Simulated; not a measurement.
**SiC with Mn replacing Si: do the settings matter for the field gradients?**

This input was run with an electronic-structure code:

```yaml
crystal:
  lattice:
    - [6.19, 0.0, 0.0]
    - [-3.095, 5.3606972494, 0.0]
    - [0.0, 0.0, 15.17]
  atoms:
    - { symbol: Si, position: [-0.0001894205, -0.0009712777, 0.1244440872] }
    - { symbol: Si, position: [-0.0002040315, 0.5010058987, 0.1244538041] }
    - { symbol: Si, position: [0.5005119396, 0.0003713797, 0.1255760342] }
    - { symbol: Si, position: [0.5018985007, 0.5010534203, 0.124485846] }
    - { symbol: Si, position: [0.0004534389, 0.0003572353, 0.6256983684] }
    - { symbol: Si, position: [0.000449641, 0.5002895979, 0.6256964336] }
    - { symbol: Si, position: [0.5004130567, 0.0003059385, 0.6231642132] }
    - { symbol: Si, position: [0.5003744798, 0.5002822852, 0.6256948929] }
    - { symbol: Si, position: [0.1671321513, 0.3336717055, 0.2913745446] }
    - { symbol: Si, position: [0.167648072, 0.8339273669, 0.292057265] }
    - { symbol: Si, position: [0.6668669572, 0.3331447449, 0.2920556717] }
    - { symbol: Si, position: [0.6668679648, 0.8339279507, 0.292057325] }
    - { symbol: Si, position: [0.3328035519, 0.1679007394, 0.7919157627] }
    - { symbol: Si, position: [0.3327981583, 0.6650982088, 0.7919157339] }
    - { symbol: Si, position: [0.8355791176, 0.1678920301, 0.7918952073] }
    - { symbol: Si, position: [0.8337532384, 0.6669807515, 0.7930494505] }
    - { symbol: Mn, position: [0.167300333, 0.3337905892, 0.9543655496], spin: 5.0 }
    - { symbol: Si, position: [0.1649055006, 0.8325639458, 0.9596851006] }
    - { symbol: Si, position: [0.6682165338, 0.3358057871, 0.9596824305] }
    - { symbol: Si, position: [0.6682193359, 0.8326239103, 0.9596795971] }
    - { symbol: Si, position: [0.3336161579, 0.1671350566, 0.4579850825] }
    - { symbol: Si, position: [0.3336198764, 0.6666840441, 0.4579842415] }
    - { symbol: Si, position: [0.8340851475, 0.1671400512, 0.4579885819] }
    - { symbol: Si, position: [0.8337767349, 0.6669903804, 0.4582369791] }
    - { symbol: C, position: [-0.0066523651, -0.0138575892, 0.0027471595] }
    - { symbol: C, position: [-0.006692503, 0.5074434459, 0.0027616148] }
    - { symbol: C, position: [0.5004361355, 0.0003209822, 0.0005097089] }
    - { symbol: C, position: [0.5147878997, 0.5074901833, 0.0027867615] }
    - { symbol: C, position: [0.0003583364, 0.0001574074, 0.4998493435] }
    - { symbol: C, position: [0.0003588306, 0.5003995338, 0.4998466537] }
    - { symbol: C, position: [0.5004390178, 0.0003193012, 0.4981455357] }
    - { symbol: C, position: [0.5005966406, 0.5003981255, 0.4998430966] }
    - { symbol: C, position: [0.1671691453, 0.3336956064, 0.1676143249] }
    - { symbol: C, position: [0.1682401422, 0.8342326128, 0.1687423164] }
    - { symbol: C, position: [0.6666148001, 0.3325877503, 0.1687496979] }
    - { symbol: C, position: [0.6666220631, 0.8342447054, 0.1687482554] }
    - { symbol: C, position: [0.3355072823, 0.1652323283, 0.6650503424] }
    - { symbol: C, position: [0.335506243, 0.6704687274, 0.6650522769] }
    - { symbol: C, position: [0.8302533277, 0.1652241397, 0.6650416998] }
    - { symbol: C, position: [0.8337525301, 0.6669749138, 0.6668942442] }
    - { symbol: C, position: [0.1670355429, 0.3336106022, 0.8212539062] }
    - { symbol: C, position: [0.1674006174, 0.8338028276, 0.8330389268] }
    - { symbol: C, position: [0.666910712, 0.3333166363, 0.833043717] }
    - { symbol: C, position: [0.6669115169, 0.8337970477, 0.833043112] }
    - { symbol: C, position: [0.3334663486, 0.1673193772, 0.3340449654] }
    - { symbol: C, position: [0.3334694153, 0.666357047, 0.3340450597] }
    - { symbol: C, position: [0.834444518, 0.1673240404, 0.3340487928] }
    - { symbol: C, position: [0.8337897587, 0.6669971971, 0.333956285] }
magnetization:
  spin_polarized: true
total_charge: -2
kpoints:
  mp_grid: { grid: [4, 4, 2] }
scf:
  occupations: { method: methfessel_paxton, width: 0.3 }
  mixing: { algorithm: broyden, beta: 0.1, ndim: 2 }
hamiltonian:
  xc: pbe
  pseudopotentials: { kind: paw }
output:
  forces: true
  stress: true
  populations: true
  efg: { quadrupole_moments_barn: { Mn: 0.33 }, contact_densities: true }
```

It converged. Of its output the block on the nuclei alone is shown, without the SCF iterations, energies, forces and stress (one atom of each set, the first 14 sets):

```
--- PAW observables at the nuclei: V_zz in 10²¹ V/m², potentials from the cell's mean, atoms counted from 1 ---
  atom   1  Si V_zz =    -2.104387   η = 0.0356   by run symmetry: allowed
            electrostatic potential = -1362.167709 V   contact ρ = 12807.305349 e/Å³   contact ρ_s (e/Å³): all electrons +0.392917, valence +0.392121
  atom   3  Si V_zz =    -0.717553   η = 0.0044   by run symmetry: allowed
            electrostatic potential = -1361.959643 V   contact ρ = 12807.194332 e/Å³   contact ρ_s (e/Å³): all electrons +0.042499, valence +0.042755
  atom   4  Si V_zz =    -2.098045   η = 0.0301   by run symmetry: allowed
            electrostatic potential = -1362.168439 V   contact ρ = 12807.303763 e/Å³   contact ρ_s (e/Å³): all electrons +0.393381, valence +0.392583
  atom   5  Si V_zz =    +0.530233   η = 0.7520   by run symmetry: allowed
            electrostatic potential = -1361.689496 V   contact ρ = 12807.247849 e/Å³   contact ρ_s (e/Å³): all electrons +0.003469, valence +0.003744
  atom   7  Si V_zz =    +0.627999   η = 0.0014   by run symmetry: allowed
            electrostatic potential = -1361.936897 V   contact ρ = 12807.114519 e/Å³   contact ρ_s (e/Å³): all electrons +0.068883, valence +0.069344
  atom   9  Si V_zz =    -1.095102   η = 0.0007   by run symmetry: allowed
            electrostatic potential = -1361.842559 V   contact ρ = 12807.117111 e/Å³   contact ρ_s (e/Å³): all electrons +0.045864, valence +0.045977
  atom  10  Si V_zz =    -0.996535   η = 0.1059   by run symmetry: allowed
            electrostatic potential = -1361.823764 V   contact ρ = 12807.136625 e/Å³   contact ρ_s (e/Å³): all electrons +0.049826, valence +0.049843
  atom  13  Si V_zz =    -2.047678   η = 0.8100   by run symmetry: allowed
            electrostatic potential = -1362.198293 V   contact ρ = 12807.015169 e/Å³   contact ρ_s (e/Å³): all electrons +0.236142, valence +0.237834
  atom  16  Si V_zz =    +1.349537   η = 0.0018   by run symmetry: allowed
            electrostatic potential = -1361.996815 V   contact ρ = 12807.198636 e/Å³   contact ρ_s (e/Å³): all electrons +0.049038, valence +0.049574
  atom  17  Mn V_zz =    -2.938352   η = 0.0076   by run symmetry: allowed   C_q = -23.4462 MHz
            electrostatic potential = -3031.423991 V   contact ρ = 87799.863354 e/Å³   contact ρ_s (e/Å³): all electrons -1.871962, valence +5.323041
  atom  18  Si V_zz =    +1.468785   η = 0.3258   by run symmetry: allowed
            electrostatic potential = -1362.462632 V   contact ρ = 12807.285485 e/Å³   contact ρ_s (e/Å³): all electrons +0.554229, valence +0.554283
  atom  19  Si V_zz =    +1.465385   η = 0.3341   by run symmetry: allowed
            electrostatic potential = -1362.463505 V   contact ρ = 12807.284421 e/Å³   contact ρ_s (e/Å³): all electrons +0.554482, valence +0.554533
  atom  21  Si V_zz =    -0.239343   η = 0.7377   by run symmetry: allowed
            electrostatic potential = -1361.690292 V   contact ρ = 12807.279458 e/Å³   contact ρ_s (e/Å³): all electrons +0.028398, valence +0.028375
  atom  23  Si V_zz =    -0.239526   η = 0.7309   by run symmetry: allowed
            electrostatic potential = -1361.690371 V   contact ρ = 12807.279400 e/Å³   contact ρ_s (e/Å³): all electrons +0.028403, valence +0.028380
```

Q: Can these gradients be trusted, and how do they compare with a run on standard settings?

A: Not as converged values. Against the standard input the change is `scf.occupations.method`: fermi_dirac → methfessel_paxton; `scf.occupations.width`: 0.01 → 0.3; `scf.mixing.algorithm`: not typed → broyden; `scf.mixing.beta`: not typed → 0.1; `scf.mixing.ndim`: not typed → 2. A site carries the number of its first atom; V_zz in 10²¹ V/m².

| site | atom | V_zz standard | η standard | V_zz here | η here |
| --- | --- | --- | --- | --- | --- |
| Si1 | 1 | -2.05 | 0.03 | -2.10 | 0.04 |
| Si4 | 4 | -2.04 | 0.02 | -2.10 | 0.03 |
| Si5 | 5 | 0.50 | 0.83 | 0.53 | 0.75 |
| Si9 | 9 | -1.04 | 0.00 | -1.10 | 0.00 |
| Si13 | 13 | -2.01 | 0.80 | -2.05 | 0.81 |
| Mn | 17 | -2.92 | 0.01 | -2.94 | 0.01 |
| Si18 | 18 | 1.43 | 0.35 | 1.47 | 0.33 |
| Si19 | 19 | 1.43 | 0.36 | 1.47 | 0.33 |
| C25 | 25 | -0.88 | 0.37 | -0.93 | 0.39 |
| C28 | 28 | -0.88 | 0.37 | -0.93 | 0.39 |
| C35 | 35 | 0.10 | 0.29 | 0.11 | 0.21 |
| C41 | 41 | -1.27 | 0.00 | -1.31 | 0.00 |

The largest change of V_zz is on Si4, from -2.04 to -2.10. In per cent, |V_zz| changes by +2 to +3 on Si, +1 on Mn (all sites that start above 2). The table leaves out 20 of the 32 sites, with |V_zz| up to 1.35; their tensors move by 0.04 at most along any direction. The statements above cover all sites. New warnings: stability check not made. In the changed run the smearing of 0.30 eV is wide against a gap of 0.0 eV, so its values aren't converged ones.

On the reference run: The defect repeats with the cell of 48 atoms, so it feels its images: sites between two images don't show the values beside a lone defect, and zeros or small values of η there can come from the images' arrangement. C and Si carry a gradient in the pure host already, so the values there aren't the defect's effect alone. The centre was started off its lattice site, so that it could distort. A uniform background compensates the cell's charge. The defect cell has no gap above 0.1 eV on its mesh, so the values can hang on the smearing and the k-mesh.

Run times: of two timed runs behind this (inputs of 48 atoms), the shorter needed 2.2 min of wall time and the longer 4.6 min, on 4 threads of Intel Xeon 6975P-C (Granite Rapids). Launch command: `dft run input.yaml --threads 4 --pin off --max-ram 10240MiB --backend cpu --events-out ev --progress --plain --runs-dir out`. The machines were shared with other jobs. The program was a development build.
